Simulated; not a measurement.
Runs of the program on SnTe. It takes space group Fm-3m (No. 225, cubic). The conventional cell has a = 6.302 Å, b = 6.302 Å, c = 6.302 Å, α = 90.00°, β = 90.00°, γ = 90.00°. Te (site symmetry m-3m) has 6 Sn at 3.15 Å as nearest neighbours. Sn (site symmetry m-3m) has 6 Te at 3.15 Å as nearest neighbours.

```csv
task,level,potentials or basis,cell,cutoff (eV),smearing,basis error allowed,pressure (GPa),relaxed volume (Å³/atom)
single point,PBE,"all-electron LAPW, scalar-relativistic",as given,185,gaussian 0.011 eV,0.001 eV/atom,2.2,-
single point,PBE,"all-electron LAPW, scalar-relativistic",as given,185,gaussian 0.029 eV,0.001 eV/atom,2.2,-
band structure,r2SCAN,"all-electron LAPW, scalar-relativistic",as given,185,fermi-dirac 0.05 eV,0.001 eV/atom,1.5,-
single point,PBE,"all-electron LAPW, scalar-relativistic",as given,185,gaussian 0.017 eV,0.001 eV/atom,2.2,-
relaxation of cell and atoms,PBEsol,"all-electron LAPW, scalar-relativistic",relaxed,-,fermi-dirac 0.05 eV,0.001 eV/atom,0.0,31.03
single point,PBE,"all-electron LAPW, scalar-relativistic",as given,185,gaussian 0.019 eV,0.001 eV/atom,2.2,-
relaxation of cell and atoms,BLYP,"all-electron LAPW, scalar-relativistic",relaxed,-,fermi-dirac 0.05 eV,0.001 eV/atom,0.0,(a)
```

Alike in all rows: no spin polarisation; k mesh 7 × 7 × 7.

**Question.** Fill in the values left out.

**Answer.** (a) 35.89.

Caveats: the volume moved by +15 % from the deposited cell, more than functionals usually miss (some runs).

Wall times with 2 atoms in the input: PBE single point (4 runs), 3.1 to 5.8 s each; PBEsol cell relaxation, 8.3 s; r2SCAN band structure, 13 s; BLYP cell relaxation, 18 s. They ran on one thread of Intel Xeon 6975P-C (Granite Rapids) or Intel Xeon Platinum 8488C (Sapphire Rapids). Each time covers all that its run computed. The hosts were shared, so the times are rough. The program was a development build.
